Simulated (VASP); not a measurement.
# MgO2 (Pa-3) in VASP: notebook

The runs below take MgO2 through relaxation of cell and atoms, single point, with LDA, PBEsol, RPBE, PBE.

Program: VASP 6.6.1. These are calculated values, not measurements. Logs are shortened: lines on timing, memory, paths and dates and some standing lists are left out, and cuts for length are marked.

## (1) The structure

The structure is cubic, space group Pa-3 (No. 205). The conventional cell has a = 4.829 Å, b = 4.829 Å, c = 4.829 Å, α = 90.00°, β = 90.00°, γ = 90.00°. Around Mg (site symmetry -3) lie 6 O at 2.07 Å. O (site symmetry 3) has 1 O at 1.50 Å as nearest neighbours.

The cell is a database's computed one.

## (2) Relaxation of cell and atoms, LDA

File INCAR:

```
PREC = Accurate
ENCUT = 600
EDIFF = 1E-7
ISMEAR = -1
SIGMA = 0.05
LREAL = F
LASPH = T
NELM = 100
ALGO = Fast
ISIF = 3
LWAVE = F
LCHARG = F
IBRION = 2
NSW = 60
EDIFFG = -0.005
```

File KPOINTS:

```
regular mesh
0
Gamma
  6 6 6
```

File POSCAR:

```
MgO2
1.0
    4.8286124700      0.0000000000      0.0000000000
    0.0000000000      4.8286124700      0.0000000000
    0.0000000000      0.0000000000      4.8286124700
Mg O
4 8
Direct
    0.0000000000      0.0000000000      0.0000000000
    0.5000000000      0.0000000000      0.5000000000
    0.5000000000      0.5000000000      0.0000000000
    0.0000000000      0.5000000000      0.5000000000
    0.5894244400      0.9105755600      0.0894244400
    0.9105755600      0.0894244400      0.5894244400
    0.0894244400      0.5894244400      0.9105755600
    0.4105755600      0.4105755600      0.4105755600
    0.5894244400      0.5894244400      0.5894244400
    0.9105755600      0.4105755600      0.0894244400
    0.0894244400      0.9105755600      0.4105755600
    0.4105755600      0.0894244400      0.9105755600
```

Potentials or basis: VASP PAW LDA potentials, release 64 (Mg, O).

Started as:

```sh
> cat potpaw_LDA.64/Mg/POTCAR potpaw_LDA.64/O/POTCAR > POTCAR
> mpirun -np 1 vasp_std > vasp.out
```

OUTCAR:

```text
PREC = Accurate
   ENCUT = 600
   EDIFF = 1E-7
   ISMEAR = -1
   LREAL = F
   LASPH = T
   NELM = 100
   ISIF = 3
   IBRION = 2
   NSW = 60
   EDIFFG = -0.005

 ion  position               nearest neighbor table
   1  0.000  0.000  0.000-   5 2.07   6 2.07   7 2.07  10 2.07  11 2.07  12 2.07   2 3.41   3 3.41
                             4 3.41   2 3.41   4 3.41   3 3.41   4 3.41   4 3.41   2 3.41   3 3.41
   2  0.500  0.000  0.500-   5 2.07   6 2.07   8 2.07   9 2.07  11 2.07  12 2.07   1 3.41   3 3.41
                             4 3.41   1 3.41   3 3.41   3 3.41   4 3.41   3 3.41   1 3.41   4 3.41
   3  0.500  0.500  0.000-   5 2.07   7 2.07   8 2.07   9 2.07  10 2.07  12 2.07   1 3.41   2 3.41
                             4 3.41   2 3.41   4 3.41   1 3.41   2 3.41   2 3.41   1 3.41   4 3.41
   4  0.000  0.500  0.500-   6 2.07   7 2.07   8 2.07   9 2.07  10 2.07  11 2.07   1 3.41   2 3.41
                             3 3.41   1 3.41   3 3.41   1 3.41   2 3.41   1 3.41   2 3.41   3 3.41
   5  0.589  0.911  0.089-  12 1.50   2 2.07   3 2.07   1 2.07
   6  0.911  0.089  0.589-  11 1.50   2 2.07   4 2.07   1 2.07
   7  0.089  0.589  0.911-  10 1.50   3 2.07   4 2.07   1 2.07
   8  0.411  0.411  0.411-   9 1.50   3 2.07   4 2.07   2 2.07
   9  0.589  0.589  0.589-   8 1.50   3 2.07   4 2.07   2 2.07
  10  0.911  0.411  0.089-   7 1.50   3 2.07   4 2.07   1 2.07
  11  0.089  0.911  0.411-   6 1.50   2 2.07   4 2.07   1 2.07
  12  0.411  0.089  0.911-   5 1.50   2 2.07   3 2.07   1 2.07

  LATTYP: Found a simple cubic cell.
 ALAT       =     4.8286124700

  Lattice vectors:

 A1 = (   4.8286124700,   0.0000000000,   0.0000000000)
 A2 = (   0.0000000000,   4.8286124700,   0.0000000000)
 A3 = (   0.0000000000,   0.0000000000,   4.8286124700)

Analysis of symmetry for initial positions (statically):
=====================================================================
 Subroutine PRICEL returns:
 Original cell was already a primitive cell.

 Routine SETGRP: Setting up the symmetry group for a
 simple cubic supercell.

 Subroutine GETGRP returns: Found 24 space group operations
 (whereof  6 operations were pure point group operations)
 out of a pool of 48 trial point group operations.

The static configuration has the point symmetry S_6 .
 The point group associated with its full space group is T_h .

Analysis of symmetry for dynamics (positions and initial velocities):
=====================================================================
 Subroutine PRICEL returns:
 Original cell was already a primitive cell.

 Routine SETGRP: Setting up the symmetry group for a
 simple cubic supercell.

 Subroutine GETGRP returns: Found 24 space group operations
 (whereof  6 operations were pure point group operations)
 out of a pool of 48 trial point group operations.

The dynamic configuration has the point symmetry S_6 .
 The point group associated with its full space group is T_h .

 Subroutine INISYM returns: Found 24 space group operations
 (whereof  6 operations are pure point group operations),
 and found     1 'primitive' translations

----------------------------------------------------------------------------------------

                                     Primitive cell

  volume of cell :     112.5815

  direct lattice vectors                    reciprocal lattice vectors
     4.828612470  0.000000000  0.000000000     0.207098831  0.000000000  0.000000000
     0.000000000  4.828612470  0.000000000     0.000000000  0.207098831  0.000000000
     0.000000000  0.000000000  4.828612470     0.000000000  0.000000000  0.207098831

  length of vectors
     4.828612470  4.828612470  4.828612470     0.207098831  0.207098831  0.207098831

  position of ions in fractional coordinates (direct lattice)
     0.000000000  0.000000000  0.000000000
     0.500000000  0.000000000  0.500000000
     0.500000000  0.500000000  0.000000000
     0.000000000  0.500000000  0.500000000
     0.589424440  0.910575560  0.089424440
     0.910575560  0.089424440  0.589424440
     0.089424440  0.589424440  0.910575560
[... 50 lines left out ...]
   LSORBIT =      F    spin-orbit coupling
   LASPH  =      T    aspherical Exc in radial PAW
   ENCUT  =  600.0 eV  44.10 Ry    6.64 a.u.   9.64  9.64  9.64*2*pi/ulx,y,z
   NELM   =    100;   NELMIN=  2; NELMDL= -5     # of ELM steps
   EDIFF  = 0.1E-06   stopping-criterion for ELM
   LREAL  =      F    real-space projection
   EDIFFG = -.5E-02   stopping-criterion for IOM
   NSW    =     60    number of steps for IOM
   IBRION =      2    ionic relax: 0-MD 1-quasi-New 2-CG
   NFREE  =      1    steps in history (QN), initial steepest desc. (CG)
   ISIF   =      3    stress and relaxation
   ISYM   =      2    0-nonsym 1-usesym 2-fastsym
   POTIM  = 0.5000    time-step for ionic-motion
   TEBEG  =    0.0;   TEEND  =   0.0 temperature during run
   PSTRESS=    0.0 pullay stress
   NELECT =      56.0000    total number of electrons
   NUPDOWN=      -1.0000    fix difference up-down
   EMIN   =  10.00;   EMAX   =-10.00  energy-range for DOS
   EFERMI =   0.00;   METHOD = LEGACY
   ISMEAR =    -1;   SIGMA  =   0.05  broadening in eV -4-tet -1-fermi 0-gaus
   EFERMI_NEDOS =   21; number of points for ismear=-14 and -15
   IALGO  =     68    algorithm
   IMIX   =      4    mixing-type and parameters
     AMIX     =   0.40;   BMIX     =  1.00
     AMIX_MAG =   1.60;   BMIX_MAG =  1.00
  volume/ion in A,a.u.               =       9.38        63.31
  Fermi-wavevector in a.u.,A,eV,Ry     =   1.297125  2.451211 22.892254  1.682533
  Thomas-Fermi vector in A             =   2.428537
   LORBIT       =      0    0 simple, 1 ext, 2 COOP (PROOUT), +10 PAW based schemes
   GGA     = CA    functional components
   LHFCALC =     F    Hartree Fock is set to
   AEXX    =    0.0000 exact exchange contribution
   IVDW    =     0    specifies the selected vdW correction
   LEPSILON=     F    determine dielectric tensor
   LRPA    =     F    only Hartree local field effects (RPA)
 conjugate gradient relaxation of ions
 non-spin polarized calculation
 RMM-DIIS sequential band-by-band and
  energy-cutoff  :      600.00
  volume of cell :      112.58
 maximum number of plane-waves:      3840
 NGX is ok and might be reduce to    40
   NGX = 19   NGY = 19   NGZ = 19

--------------------------------------- Ionic step        1  -------------------------------------------

 number of electron      55.9999987 magnetization

 Free energy of the ion-electron system (eV)
  ---------------------------------------------------
  ext. energy  EPLUGINS =         0.00000000
  ---------------------------------------------------
  free energy    TOTEN  =       -75.18952976 eV

  energy without entropy =      -75.18952976  energy(sigma->0) =      -75.18952976

------------------------ aborting loop because EDIFF is reached ----------------------------------------

  FORCE on cell =-STRESS in cart. coord.  units (eV):
  Direction    XX          YY          ZZ          XY          YZ          ZX
  --------------------------------------------------------------------------------------
  -------------------------------------------------------------------------------------
  Total       -4.7095579     -4.7095579     -4.7095579      0.0000000      0.0000000      0.0000000
  in kB      -67.0229699    -67.0229699    -67.0229699      0.0000000      0.0000000      0.0000000
  external PRESSURE =     -67.0229699 kB  Pullay stress =       0.0000000 kB
[... 169 lines left out ...]
  energy  without entropy=      -75.2898598495  energy(sigma->0) =      -75.28985985

--------------------------------------- Ionic step        5  -------------------------------------------

 number of electron      56.0000029 magnetization

 Free energy of the ion-electron system (eV)
  ---------------------------------------------------
  ext. energy  EPLUGINS =         0.00000000
  ---------------------------------------------------
  free energy    TOTEN  =       -75.29423540 eV

  energy without entropy =      -75.29423540  energy(sigma->0) =      -75.29423540

 E-fermi :   4.1305     XC(G=0): -11.6104

 val. band max:        3.0199557717   @ k =   0.0000   0.0000   0.0000
 cond. band min:       7.0528316387   @ k =   0.3333   0.1667   0.1667
 fundamental gap:      4.0328758670
 Fermi energy:         4.1304966976

 k-point     1 :       0.0000    0.0000    0.0000
  band No.  band energies     occupation
      1     -18.3267      2.00000
      2     -17.4370      2.00000
      3     -17.4370      2.00000
      4     -17.4370      2.00000
      5     -11.4329      2.00000
      6     -11.4329      2.00000
[... 940 lines left out ...]
  FREE ENERGIE OF THE ION-ELECTRON SYSTEM (eV)
  ---------------------------------------------------
  free  energy   TOTEN  =       -75.2942354022 eV

  energy  without entropy=      -75.2942354022  energy(sigma->0) =      -75.29423540

 reached required accuracy - stopping structural energy minimisation
```

Run time: 4.1 min. Hardware: 1 thread of Intel Xeon 6975P-C (Granite Rapids), shared host; peak memory 0.25 GiB.

What came out:

```yaml
Free_energy: -75.2942 eV
Relaxed_volume: 8.99 Å³/atom
Relaxed_cell: a = 4.760 Å, b = 4.760 Å, c = 4.760 Å, α = 90.00°, β = 90.00°, γ = 90.00°
Space_group_after_relaxing_to_0.05_Å: Pa-3 (No. 205)
Energy_gained_by_relaxing: 8.7 meV/atom
Ionic_steps: 5
Pressure_after_relaxing: 0.0 GPa
Largest_force_after_relaxing: 0.004 eV/Å
Band_gap_on_the_k_mesh: 4.03 eV, indirect (least direct gap 4.18 eV)
```

Forces in eV/Å, atoms in the order of the input:
```
Mg   0.000  0.000  0.000
Mg   0.000  0.000  0.000
Mg   0.000  0.000  0.000
Mg   0.000  0.000  0.000
O   -0.002  0.002 -0.002
O    0.002 -0.002 -0.002
O   -0.002 -0.002  0.002
O    0.002  0.002  0.002
O   -0.002 -0.002 -0.002
O    0.002  0.002 -0.002
O   -0.002  0.002  0.002
O    0.002 -0.002  0.002
```

The path:
```
step  energy change (eV)  largest force (eV/Å)  pressure (GPa)  volume (Å³)
   1              0.0000                0.3338           -6.70       112.58
   2             -0.0289                0.9871            3.96       106.31
   3             -0.0892                0.3401           -1.15       109.04
   4             -0.1003                0.1814            0.59       107.18
   5             -0.1047                0.0042           -0.04       107.83
```

Final structure:
```cif
data_structure
_symmetry_space_group_name_H-M 'P 1'
_symmetry_Int_Tables_number 1
_cell_length_a 4.7596
_cell_length_b 4.7596
_cell_length_c 4.7596
_cell_angle_alpha 90.000
_cell_angle_beta 90.000
_cell_angle_gamma 90.000
_cell_volume 107.83
loop_
_atom_site_label
_atom_site_type_symbol
_atom_site_fract_x
_atom_site_fract_y
_atom_site_fract_z
_atom_site_occupancy
Mg1 Mg 0.00000 0.00000 0.00000 1
Mg2 Mg 0.50000 0.00000 0.50000 1
Mg3 Mg 0.50000 0.50000 0.00000 1
Mg4 Mg 0.00000 0.50000 0.50000 1
O1 O 0.58935 0.91065 0.08935 1
O2 O 0.91065 0.08935 0.58935 1
O3 O 0.08935 0.58935 0.91065 1
O4 O 0.41065 0.41065 0.41065 1
O5 O 0.58935 0.58935 0.58935 1
O6 O 0.91065 0.41065 0.08935 1
O7 O 0.08935 0.91065 0.41065 1
O8 O 0.41065 0.08935 0.91065 1
```

A k mesh can miss the band edges. As with any semilocal functional, this LDA gap is likely too small.

## (3) Relaxation of cell and atoms, PBEsol

File INCAR:

```
SYSTEM = MgO2
ALGO = Normal
EDIFF = 1E-6
EDIFFG = -0.005
ENCUT = 600
GGA = PS
IBRION = 2
ISIF = 3
ISMEAR = -1
LASPH = .True.
LCHARG = .False.
LREAL = .False.
LWAVE = .False.
NELM = 60
NSW = 60
PREC = Accurate
SIGMA = 0.05
```

File KPOINTS:

```
k-points
0
Gamma
  6 6 6
  0 0 0
```

POSCAR is that of step 2.

Potentials or basis: VASP PAW PBE potentials, release 64 (Mg, O).

Started as:

```sh
> cat potpaw_PBE.64/Mg/POTCAR potpaw_PBE.64/O/POTCAR > POTCAR
> mpirun -np 1 vasp_std > vasp.out
```

Wall time 2.7 min (1 thread of Intel Xeon 6975P-C (Granite Rapids), shared host); peak memory 0.28 GiB.

It converged, with:

```yaml
Free_energy: -69.8103 eV
Relaxed_volume: 9.41 Å³/atom
Relaxed_cell: a = 4.834 Å, b = 4.834 Å, c = 4.834 Å, α = 90.00°, β = 90.00°, γ = 90.00°
Space_group_after_relaxing_to_0.05_Å: Pa-3 (No. 205)
Energy_gained_by_relaxing: 0.3 meV/atom
Ionic_steps: 4
Pressure_after_relaxing: 0.0 GPa
Band_gap_on_the_k_mesh: 3.90 eV, indirect (least direct gap 4.03 eV)
```

Step by step:
```
step  energy change (eV)  largest force (eV/Å)  pressure (GPa)  volume (Å³)
   1              0.0000                0.1889            0.13       112.58
   2              0.0017                0.2497            0.71       112.70
   3             -0.0032                0.0023            0.39       112.64
   4             -0.0035                0.0011           -0.04       112.97
```

Final structure:
```cif
data_structure
_symmetry_space_group_name_H-M 'P 1'
_symmetry_Int_Tables_number 1
_cell_length_a 4.8342
_cell_length_b 4.8342
_cell_length_c 4.8342
_cell_angle_alpha 90.000
_cell_angle_beta 90.000
_cell_angle_gamma 90.000
_cell_volume 112.97
loop_
_atom_site_label
_atom_site_type_symbol
_atom_site_fract_x
_atom_site_fract_y
_atom_site_fract_z
_atom_site_occupancy
Mg1 Mg 0.00000 0.00000 0.00000 1
Mg2 Mg 0.50000 0.00000 0.50000 1
Mg3 Mg 0.50000 0.50000 0.00000 1
Mg4 Mg 0.00000 0.50000 0.50000 1
O1 O 0.58889 0.91111 0.08889 1
O2 O 0.91111 0.08889 0.58889 1
O3 O 0.08889 0.58889 0.91111 1
O4 O 0.41111 0.41111 0.41111 1
O5 O 0.58889 0.58889 0.58889 1
O6 O 0.91111 0.41111 0.08889 1
O7 O 0.08889 0.91111 0.41111 1
O8 O 0.41111 0.08889 0.91111 1
```

Levels at points of the mesh, in eV from the valence-band top:
```csv
k point,band 24,band 25,band 26,band 27,band 28,band 29,band 30,band 31,band 32,band 33
"(0.00, 0.00, 0.00)",-0.50,-0.50,-0.50,0.00,0.00,4.57,4.57,4.57,4.57,6.35
"(0.50, 0.00, 0.00)",-0.88,-0.73,-0.73,-0.12,-0.12,3.96,3.96,4.42,4.42,8.67
"(0.50, 0.50, 0.00)",-0.69,-0.50,-0.50,-0.50,-0.50,4.19,4.19,4.19,4.19,9.41
"(0.50, 0.50, 0.50)",-0.75,-0.57,-0.57,-0.57,-0.57,4.50,4.50,4.50,4.50,9.25
```

Caveat: the PAW data sets were made with another functional, which shifts forces and pressure a little. A k mesh can miss the band edges.

## (4) Relaxation of cell and atoms, RPBE

File INCAR:

```
PREC = Accurate
ENCUT = 600
EDIFF = 1E-6
ISMEAR = -1
SIGMA = 0.05
LREAL = False
LASPH = True
NELM = 80
ALGO = Normal
ISIF = 3
LWAVE = False
LCHARG = False
GGA = RP
IBRION = 2
NSW = 40
EDIFFG = -0.01
```

File KPOINTS:

```
regular mesh
0
Gamma
  6 6 6
```

POSCAR is that of step 3.

Started as:

```sh
> cat potpaw_PBE.64/Mg/POTCAR potpaw_PBE.64/O/POTCAR > POTCAR
> mpirun -np 1 vasp_std > vasp.out
```

Run time: 4.1 min. Hardware: 1 thread of Intel Xeon 6975P-C (Granite Rapids), shared host; peak memory 0.29 GiB.

It converged, with:

```yaml
Free_energy: -62.3918 eV
Relaxed_volume: 10.07 Å³/atom
Relaxed_cell: a = 4.943 Å, b = 4.943 Å, c = 4.943 Å, α = 90.00°, β = 90.00°, γ = 90.00°
Space_group_after_relaxing_to_0.05_Å: Pa-3 (No. 205)
Energy_gained_by_relaxing: 19.7 meV/atom
Ionic_steps: 5
Pressure_after_relaxing: 0.1 GPa
Largest_force_after_relaxing: 0.004 eV/Å
Band_gap_on_the_k_mesh: 3.78 eV, indirect (least direct gap 3.88 eV)
```

Forces on the atoms (eV/Å):
```
Mg   0.000  0.000  0.000
Mg   0.000  0.000  0.000
Mg   0.000  0.000  0.000
Mg   0.000  0.000  0.000
O    0.003 -0.003  0.003
O   -0.003  0.003  0.003
O    0.003  0.003 -0.003
O   -0.003 -0.003 -0.003
O    0.003  0.003  0.003
O   -0.003 -0.003  0.003
O    0.003 -0.003 -0.003
O   -0.003  0.003 -0.003
```

Step by step:
```
step  energy change (eV)  largest force (eV/Å)  pressure (GPa)  volume (Å³)
   1              0.0000                0.1479            9.87       112.58
   2             -0.1887                0.6248           -2.26       122.26
   3             -0.2115                0.4517            0.43       119.72
   4             -0.2274                0.2905           -0.06       121.44
   5             -0.2360                0.0045            0.09       120.81
```

Final structure:
```xyz
12
Lattice="4.9435 0.0000 0.0000 0.0000 4.9435 0.0000 0.0000 0.0000 4.9435" Properties=species:S:1:pos:R:3 pbc="T T T"
Mg    0.0000    0.0000    0.0000
Mg    2.4717    0.0000    2.4717
Mg    2.4717    2.4717    0.0000
Mg    0.0000    2.4717    2.4717
O     2.9097    4.5055    0.4380
O     4.5055    0.4380    2.9097
O     0.4380    2.9097    4.5055
O     2.0338    2.0338    2.0338
O     2.9097    2.9097    2.9097
O     4.5055    2.0338    0.4380
O     0.4380    4.5055    2.0338
O     2.0338    0.4380    4.5055
```

Levels at points of the mesh, in eV from the valence-band top:
```tsv
k point	band 24	band 25	band 26	band 27	band 28	band 29	band 30	band 31	band 32	band 33
(0.00, 0.00, 0.00)	-0.43	-0.43	-0.43	0.00	0.00	4.36	4.36	4.36	4.44	6.06
(0.50, 0.00, 0.00)	-0.81	-0.64	-0.64	-0.11	-0.11	3.83	3.83	4.27	4.27	8.34
(0.50, 0.50, 0.00)	-0.63	-0.46	-0.46	-0.46	-0.46	4.05	4.05	4.05	4.05	9.19
(0.50, 0.50, 0.50)	-0.68	-0.52	-0.52	-0.52	-0.52	4.32	4.32	4.32	4.32	9.21
```

Caveat: the PAW data sets were made with another functional, which shifts forces and pressure a little. A k mesh can miss the band edges.

## (5) Single point, PBE

File INCAR:

```
  PREC = Accurate
  ENCUT = 520
  EDIFF = 1E-7
  ISMEAR = 0
  SIGMA = 0.014
  LREAL = F
  LASPH = T
  NELM = 80
  ALGO = Fast
  ISIF = 2
  LWAVE = F
  LCHARG = T
  GGA = PE
  LELF = T
  LVHAR = T
```

File KPOINTS:

```
Automatic mesh
0
Gamma
  6 6 6
```

POSCAR is that of step 4.

Started as:

```sh
> cat potpaw_PBE.64/Mg/POTCAR potpaw_PBE.64/O/POTCAR > POTCAR
> mpirun -np 1 vasp_std > vasp.out
```

Run time: 86 s. Hardware: 1 thread of Intel Xeon Platinum 8259CL at 2.50GHz (Skylake/Cascade Lake), shared host; peak memory 0.24 GiB.

The run converged. Its results:

| Quantity | Value |
| --- | --- |
| Free energy | -66.2059 eV |
| Pressure | 5.3 GPa |
| Largest force | 0.086 eV/Å |
| Band gap on the k mesh | 3.95 eV, indirect (least direct gap 4.08 eV) |

Forces in eV/Å, atoms in the order of the input:
```
Mg   0.000  0.000  0.000
Mg   0.000  0.000  0.000
Mg   0.000  0.000  0.000
Mg   0.000  0.000  0.000
O    0.050 -0.050  0.050
O   -0.050  0.050  0.050
O    0.050  0.050 -0.050
O   -0.050 -0.050 -0.050
O    0.050  0.050  0.050
O   -0.050 -0.050  0.050
O    0.050 -0.050 -0.050
O   -0.050  0.050 -0.050
```

Levels at points of the mesh, in eV from the valence-band top:
```
           k point  band 26  band 27  band 28  band 29  band 30  band 31
(0.00, 0.00, 0.00)    -0.49     0.00     0.00     4.57     4.58     4.58
(0.50, 0.00, 0.00)    -0.71    -0.12    -0.12     4.01     4.01     4.44
(0.50, 0.50, 0.00)    -0.49    -0.49    -0.49     4.22     4.22     4.22
(0.50, 0.50, 0.50)    -0.56    -0.56    -0.56     4.51     4.51     4.51
```

A k mesh can miss the band edges. As with any semilocal functional, this PBE gap is likely too small.

## (6) The runs side by side

```tsv
task	level	potentials or basis	cell	cutoff (eV)	smearing	gap on the mesh (eV)	pressure (GPa)	relaxed volume (Å³/atom)
relaxation of cell and atoms	LDA	VASP PAW LDA potentials, release 64 (Mg, O)	relaxed	600	fermi-dirac 0.05 eV	4.03	0.0	8.99
relaxation of cell and atoms	PBEsol	VASP PAW PBE potentials, release 64 (Mg, O)	relaxed	600	fermi-dirac 0.05 eV	3.90	0.0	9.41
relaxation of cell and atoms	RPBE	VASP PAW PBE potentials, release 64 (Mg, O)	relaxed	600	fermi-dirac 0.05 eV	3.78	0.1	10.07
single point	PBE	VASP PAW PBE potentials, release 64 (Mg, O)	as given	520	gaussian 0.014 eV	3.95	5.3	-
```

Alike in all rows: no spin polarisation; k mesh 6 × 6 × 6.

Caveats: the PAW data sets were made with another functional, which shifts forces and pressure a little (some runs).

Total energies depend on the potentials used, so only differences within one code and one set of settings carry meaning.
